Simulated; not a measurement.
## BP, space group P6_3mc: a convergence test of the k-point mesh, step by step

Program: the Python package of the program (0.2.0).

The cells in order, each with its output:

```python
import dft as az
import matplotlib.pyplot as plt
```

```python
lattice = az.Lattice.of(
    (3.18832, 0.0, 0.0),
    (-1.59416, 2.76116, 0.0),
    (0.0, 0.0, 5.29007),
)
sites = [
    ('B', (2 / 3, 1 / 3, 0.50041)),
    ('B', (1 / 3, 2 / 3, 0.00041)),
    ('P', (2 / 3, 1 / 3, 0.87459)),
    ('P', (1 / 3, 2 / 3, 0.37459)),
]
structure = az.Crystal(lattice=lattice)
for symbol, position in sites:
    structure = structure.atom(symbol, position)
```

```python
base = (
    structure.calculation()
    .basis(41 * az.Ry)
    .functional('r2scan')
    .occupations('fixed')
    .stress()
)
```

```python
rows = []
for value in [1.0, 0.6, 0.4, 0.3]:
    rep = base.kpoints(spacing=value).run(threads=1, pin='off').report
    rows.append((value, rep['free_energy_ev'] / len(rep['lattice']['sites']), rep['n_iterations'], sum(rep['stress_gpa'][i][i] for i in range(3)) / 3, rep['n_kpoints']))
```

```python
print('spacing (1/A)   F/atom (eV)    iterations       P (GPa)      k-points')
for row in rows:
    print(f'{str(row[0]):>12s}  {row[1]:12.5f}  {row[2]:12d}  {row[3]:12.3f}  {row[4]:12d}')
```

    spacing (1/A)   F/atom (eV)    iterations       P (GPa)      k-points
             1.0    -458.15993             7         2.595             6
             0.6    -458.28291             6         1.271             8
             0.4    -458.32321             6         0.555            14
             0.3    -458.32955             6         0.458            30

```python
for row in rows[:-1]:
    shift = 1000 * (row[1] - rows[-1][1])
    print(f'{row[0]}: {shift:+.2f} meV/atom' + ('  (within 2 meV)' if abs(shift) < 2 else ''))
plt.figure(figsize=(4.5, 3))
plt.plot([str(row[0]) for row in rows], [1000 * (row[1] - rows[-1][1]) for row in rows], 'o-')
plt.xlabel('spacing (1/A)')
plt.ylabel('F - F(last) (meV/atom)')
plt.tight_layout()
plt.savefig('kconv.png', dpi=100)
```

    1.0: +169.62 meV/atom
    0.6: +46.64 meV/atom
    0.4: +6.34 meV/atom

Pressure is positive in compression. This cell is a computed structure, which may not be the phase found in nature. Shifts are counted from the finest mesh, which is itself no proven limit. Hardware and time: 13 s on 1 thread of Intel(R) Xeon(R) Platinum 8259CL CPU @ 2.50GHz (Skylake/Cascade Lake), with other jobs on the host, peak memory 0.56 GiB.
